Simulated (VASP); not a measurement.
# CaF2 (Fm-3m) in VASP: single point with PBEsol

Aim: the single point of CaF2 with PBEsol.

Everything below comes from runs of VASP 6.6.1. Logs are shortened: lines on timing, memory, paths and dates and some standing lists are left out, and cuts for length are marked.

## Step 1: The cell of the first run

It takes space group Fm-3m (No. 225, cubic). Conventional cell: a = 5.420 Å, b = 5.420 Å, c = 5.420 Å, α = 90.00°, β = 90.00°, γ = 90.00°. Ca (site symmetry m-3m) has 8 F at 2.35 Å within 3.1 Å. F (site symmetry -43m) has 4 Ca at 2.35 Å and 6 F at 2.71 Å within 3.1 Å.

## Step 2: Single point, PBEsol

Input file INCAR:

```
PREC = Accurate ; ENCUT = 520
EDIFF = 1E-6 ; ISMEAR = -1
SIGMA = 0.01 ; LREAL = Auto
LASPH = True ; NELM = 80
ALGO = Normal ; ISIF = 2
LWAVE = False ; LCHARG = True
GGA = PS ; LELF = True
LVHAR = True ; ISYM = 0
NBANDS = 127
```

Input file KPOINTS:

```
Automatic mesh
0
Gamma
  4 2 2
  0.5 0.5 0.5
```

Input file POSCAR:

```
CaF2
1.0
    0.0000000000      2.7101513500      2.7101513500
    8.1304540500      0.0000000000      8.1304540500
    8.1304540500      8.1304540500      0.0000000000
Ca F
9 18
Direct
    0.0000000000      0.0000000000      0.0000000000
    0.0000000000      0.0000000000      0.3333333333
    0.0000000000      0.0000000000      0.6666666667
    0.0000000000      0.3333333333      0.0000000000
    0.0000000000      0.3333333333      0.3333333333
    0.0000000000      0.3333333333      0.6666666667
    0.0000000000      0.6666666667      0.0000000000
    0.0000000000      0.6666666667      0.3333333333
    0.0000000000      0.6666666667      0.6666666667
    0.7500000000      0.2500000000      0.2500000000
    0.2500000000      0.0833333333      0.0833333333
    0.7500000000      0.2500000000      0.5833333333
    0.2500000000      0.0833333333      0.4166666667
    0.7500000000      0.2500000000      0.9166666667
    0.2500000000      0.0833333333      0.7500000000
    0.7500000000      0.5833333333      0.2500000000
    0.2500000000      0.4166666667      0.0833333333
    0.7500000000      0.5833333333      0.5833333333
    0.2500000000      0.4166666667      0.4166666667
    0.7500000000      0.5833333333      0.9166666667
    0.2500000000      0.4166666667      0.7500000000
    0.7500000000      0.9166666667      0.2500000000
    0.2500000000      0.7500000000      0.0833333333
    0.7500000000      0.9166666667      0.5833333333
    0.2500000000      0.7500000000      0.4166666667
    0.7500000000      0.9166666667      0.9166666667
    0.2500000000      0.7500000000      0.7500000000
```

Potentials or basis: VASP PAW PBE potentials, release 64 (Ca_sv, F).

Launch:

```bash
> cat potpaw_PBE.64/Ca_sv/POTCAR potpaw_PBE.64/F/POTCAR > POTCAR
> mpirun -np 1 vasp_std > vasp.out
```

OUTCAR:

```text
PREC = Accurate
   ENCUT = 520
   EDIFF = 1E-6
   ISMEAR = -1
   LREAL = Auto
   LASPH = True
   NELM = 80
   ISIF = 2
   GGA = PS
   ISYM = 0

 ion  position               nearest neighbor table
   1  0.000  0.000  0.000-  11 2.35  26 2.35  26 2.35  11 2.35  22 2.35  23 2.35  14 2.35  15 2.35

   2  0.000  0.000  0.333-  22 2.35  22 2.35  13 2.35  10 2.35  24 2.35  25 2.35  11 2.35  13 2.35

   3  0.000  0.000  0.667-  15 2.35  24 2.35  15 2.35  12 2.35  26 2.35  27 2.35  13 2.35  24 2.35

   4  0.000  0.333  0.000-  14 2.35  14 2.35  17 2.35  10 2.35  20 2.35  21 2.35  11 2.35  17 2.35

   5  0.000  0.333  0.333-  10 2.35  10 2.35  12 2.35  13 2.35  16 2.35  17 2.35  19 2.35  19 2.35

   6  0.000  0.333  0.667-  12 2.35  21 2.35  15 2.35  18 2.35  19 2.35  14 2.35  21 2.35  12 2.35

   7  0.000  0.667  0.000-  23 2.35  20 2.35  23 2.35  16 2.35  26 2.35  27 2.35  17 2.35  20 2.35

   8  0.000  0.667  0.333-  16 2.35  25 2.35  19 2.35  22 2.35  23 2.35  18 2.35  25 2.35  16 2.35

   9  0.000  0.667  0.667-  27 2.35  27 2.35  21 2.35  24 2.35  25 2.35  18 2.35  20 2.35  18 2.35

  10  0.750  0.250  0.250-   5 2.35   5 2.35   2 2.35   4 2.35
  11  0.250  0.083  0.083-   1 2.35   1 2.35   2 2.35   4 2.35
  12  0.750  0.250  0.583-   6 2.35   5 2.35   3 2.35   6 2.35
  13  0.250  0.083  0.417-   2 2.35   3 2.35   5 2.35   2 2.35
  14  0.750  0.250  0.917-   4 2.35   4 2.35   6 2.35   1 2.35
  15  0.250  0.083  0.750-   3 2.35   3 2.35   1 2.35   6 2.35
[... 10 lines left out ...]
  26  0.750  0.917  0.917-   1 2.35   1 2.35   7 2.35   3 2.35
  27  0.250  0.750  0.750-   9 2.35   9 2.35   7 2.35   3 2.35

IMPORTANT INFORMATION: All symmetrisations will be switched off!
NOSYMM: (Re-)initialisation of all symmetry stuff for point group C_1.

----------------------------------------------------------------------------------------

                                     Primitive cell

  volume of cell :     358.3052

  direct lattice vectors                    reciprocal lattice vectors
     0.000000000  2.710151350  2.710151350    -0.184491541  0.184491541  0.184491541
     8.130454050  0.000000000  8.130454050     0.061497180 -0.061497180  0.061497180
     8.130454050  8.130454050  0.000000000     0.061497180  0.061497180 -0.061497180

  length of vectors
     3.832732795 11.498198386 11.498198386     0.319548723  0.106516241  0.106516241

  position of ions in fractional coordinates (direct lattice)
     0.000000000  0.000000000  0.000000000
     0.000000000  0.000000000  0.333333333
     0.000000000  0.000000000  0.666666667
     0.000000000  0.333333333  0.000000000
     0.000000000  0.333333333  0.333333333
     0.000000000  0.333333333  0.666666667
[... 19 lines left out ...]
     0.750000000  0.916666667  0.916666667
     0.250000000  0.750000000  0.750000000

  ion indices of the primitive-cell ions
   primitive index   ion index
                 1           1
                 2           2
                 3           3
                 4           4
                 5           5
                 6           6
[... 19 lines left out ...]
                26          26
                27          27

----------------------------------------------------------------------------------------

 KPOINTS: Automatic mesh

Automatic generation of k-mesh.
 Grid dimensions read from file:
 generate k-points for:    4    2    2

 Generating k-lattice:

  Cartesian coordinates                     Fractional coordinates (reciprocal lattice)
    -0.046122885  0.046122885  0.046122885     0.250000000  0.000000000  0.000000000
     0.030748590 -0.030748590  0.030748590     0.000000000  0.500000000  0.000000000
     0.030748590  0.030748590 -0.030748590     0.000000000  0.000000000  0.500000000

  Length of vectors
     0.079887181  0.053258121  0.053258121

  Shift w.r.t. Gamma in fractional coordinates (k-lattice)
     0.500000000  0.500000000  0.500000000

 -----------------------------------------------------------------------------
|                                                                             |
|           W    W    AA    RRRRR   N    N  II  N    N   GGGG   !!!           |
|           W    W   A  A   R    R  NN   N  II  NN   N  G    G  !!!           |
|           W    W  A    A  R    R  N N  N  II  N N  N  G       !!!           |
|           W WW W  AAAAAA  RRRRR   N  N N  II  N  N N  G  GGG   !            |
|           WW  WW  A    A  R   R   N   NN  II  N   NN  G    G                |
|           W    W  A    A  R    R  N    N  II  N    N   GGGG   !!!           |
|                                                                             |
|     Your reciprocal lattice and k-lattice belong to different lattice       |
|     classes:                                                                |
|                                                                             |
|        The reciprocal lattice is face-centered orthorhombic,                |
|        whereas your k-lattice is base-centered monoclinic.                  |
|                                                                             |
|     Results are often still useful ...                                      |
|                                                                             |
 -----------------------------------------------------------------------------

 WARNING: IBZKPT: internal override: KBLOWUP is changed to .FALSE.
      ... skipping the blow-up phase ...

 Subroutine IBZKPT returns following result:
 ===========================================

 Found      8 irreducible k-points:

 Following reciprocal coordinates:
            Coordinates               Weight
  0.125000  0.250000  0.250000      2.000000
  0.375000  0.250000  0.250000      2.000000
 -0.375000  0.250000  0.250000      2.000000
 -0.125000  0.250000  0.250000      2.000000
  0.125000 -0.250000  0.250000      2.000000
  0.375000 -0.250000  0.250000      2.000000
 -0.375000 -0.250000  0.250000      2.000000
 -0.125000 -0.250000  0.250000      2.000000
   k-points           NKPTS =      8   k-points in BZ     NKDIM =      8   number of bands    NBANDS=    127
   number of dos      NEDOS =    301   number of ions     NIONS =     27
   total plane-waves  NPLWV = 243000
   dimension x,y,z NGX =    30 NGY =   90 NGZ =   90
   dimension x,y,z NGXF=    60 NGYF=  180 NGZF=  180
   ions per type =               9  18
   NGX,Y,Z   is equivalent  to a cutoff of  13.01, 13.01, 13.01 a.u.
   NGXF,Y,Z  is equivalent  to a cutoff of  26.03, 26.03, 26.03 a.u.
 SYSTEM =  unknown system
   PREC   = accura    normal or accurate (medium, high low for compatibility)
   ISTART =      0    job   : 0-new  1-cont  2-samecut
   ICHARG =      2    charge: 1-file 2-atom 10-const
   ISPIN  =      1    spin polarized calculation?
   LNONCOLLINEAR =      F non collinear calculations
   LSORBIT =      F    spin-orbit coupling
   LASPH  =      T    aspherical Exc in radial PAW
   ENCUT  =  520.0 eV  38.22 Ry    6.18 a.u.   7.13 21.38 21.38*2*pi/ulx,y,z
   NELM   =     80;   NELMIN=  2; NELMDL= -5     # of ELM steps
   EDIFF  = 0.1E-05   stopping-criterion for ELM
   LREAL  =      T    real-space projection
   EDIFFG = 0.1E-04   stopping-criterion for IOM
   NSW    =      0    number of steps for IOM
   IBRION =     -1    ionic relax: 0-MD 1-quasi-New 2-CG
   NFREE  =      0    steps in history (QN), initial steepest desc. (CG)
   ISIF   =      2    stress and relaxation
   ISYM   =      0    0-nonsym 1-usesym 2-fastsym
   POTIM  = 0.5000    time-step for ionic-motion
   TEBEG  =    0.0;   TEEND  =   0.0 temperature during run
   PSTRESS=    0.0 pullay stress
   NELECT =     216.0000    total number of electrons
   NUPDOWN=      -1.0000    fix difference up-down
   EMIN   =  10.00;   EMAX   =-10.00  energy-range for DOS
   EFERMI =   0.00;   METHOD = LEGACY
   ISMEAR =    -1;   SIGMA  =   0.01  broadening in eV -4-tet -1-fermi 0-gaus
   EFERMI_NEDOS =   21; number of points for ismear=-14 and -15
   IALGO  =     38    algorithm
   IMIX   =      4    mixing-type and parameters
     AMIX     =   0.40;   BMIX     =  1.00
     AMIX_MAG =   1.60;   BMIX_MAG =  1.00
  volume/ion in A,a.u.               =      13.27        89.55
  Fermi-wavevector in a.u.,A,eV,Ry     =   1.382956  2.613408 26.022058  1.912567
  Thomas-Fermi vector in A             =   2.507599
   LORBIT       =      0    0 simple, 1 ext, 2 COOP (PROOUT), +10 PAW based schemes
   GGA     = PS    functional components
   LHFCALC =     F    Hartree Fock is set to
   AEXX    =    0.0000 exact exchange contribution
   IVDW    =     0    specifies the selected vdW correction
   LEPSILON=     F    determine dielectric tensor
   LRPA    =     F    only Hartree local field effects (RPA)
 non-spin polarized calculation
  energy-cutoff  :      520.00
  volume of cell :      358.31
 maximum number of plane-waves:      9668
 NGX is ok and might be reduce to    30
   NGX = 15   NGY = 43   NGZ = 43

 number of electron     215.9999835 magnetization

 Free energy of the ion-electron system (eV)
  ---------------------------------------------------
  ext. energy  EPLUGINS =         0.00000000
  ---------------------------------------------------
  free energy    TOTEN  =      -161.11376883 eV

  energy without entropy =     -161.11376883  energy(sigma->0) =     -161.11376883

 E-fermi :  -0.7693     XC(G=0): -10.0170

 val. band max:       -0.9941879229   @ k =  -0.1250   0.2500   0.2500
 cond. band min:       6.5597669499   @ k =   0.1250   0.2500   0.2500
 fundamental gap:      7.5539548727
 Fermi energy:        -0.7692569968

 k-point     1 :       0.1250    0.2500    0.2500
  band No.  band energies     occupation
      1     -36.6584      2.00000
      2     -36.6316      2.00000
      3     -36.6316      2.00000
      4     -36.6288      2.00000
      5     -36.6288      2.00000
      6     -36.6248      2.00000
[... 112 lines left out ...]
    119       8.2882      0.00000
[... 860 lines left out ...]
    119       8.2682      0.00000
    120       8.4092      0.00000
 [bands above 120 left out]

------------------------ aborting loop because EDIFF is reached ----------------------------------------

  FORCE on cell =-STRESS in cart. coord.  units (eV):
  Direction    XX          YY          ZZ          XY          YZ          ZX
  --------------------------------------------------------------------------------------
  -------------------------------------------------------------------------------------
  Total        0.8978265      0.8950368      0.8950416      0.0000686     -0.0040242      0.0000432
  in kB        4.0146700      4.0021959      4.0022172      0.0003069     -0.0179946      0.0001930
  external PRESSURE =       4.0063610 kB  Pullay stress =       0.0000000 kB

 VOLUME and BASIS-vectors are now :
 -----------------------------------------------------------------------------
  energy-cutoff  :      520.00
  volume of cell :      358.31
      direct lattice vectors                 reciprocal lattice vectors
     0.000000000  2.710151350  2.710151350    -0.184491541  0.184491541  0.184491541
     8.130454050  0.000000000  8.130454050     0.061497180 -0.061497180  0.061497180
     8.130454050  8.130454050  0.000000000     0.061497180  0.061497180 -0.061497180

 POSITION                                       TOTAL-FORCE (eV/Angst)
 -----------------------------------------------------------------------------------
      0.00000      0.00000      0.00000         0.000007      0.000001     -0.000018
      2.71015      2.71015      0.00000         0.000002     -0.000005     -0.000004
      5.42030      5.42030      0.00000        -0.000009     -0.000005      0.000004
      2.71015      0.00000      2.71015        -0.000003      0.000002      0.000001
      5.42030      2.71015      2.71015        -0.000016      0.000014      0.000005
      8.13045      5.42030      2.71015        -0.000003      0.000007     -0.000001
[... 19 lines left out ...]
     14.90583      9.48553      9.48553         0.000011     -0.000003     -0.000002
     12.19568      6.77538      6.77538         0.000001      0.000001      0.000002
 -----------------------------------------------------------------------------------
    total drift:                               -0.000004      0.000001     -0.000010

  FREE ENERGIE OF THE ION-ELECTRON SYSTEM (eV)
  ---------------------------------------------------
  free  energy   TOTEN  =      -161.1137688349 eV

  energy  without entropy=     -161.1137688349  energy(sigma->0) =     -161.11376883
```

Wall time 16 min (1 thread of Intel Xeon Platinum 8259CL at 2.50GHz (Skylake/Cascade Lake), shared host); peak memory 0.65 GiB.

What came out:

```
Free energy            : -161.1138 eV
Pressure               : 0.4 GPa
Band gap on the k mesh : 7.55 eV
```

Caveat: the PAW data sets were made with another functional, which shifts forces and pressure a little; a shifted mesh leaves out Γ, where band edges can lie. A k mesh can miss the band edges.
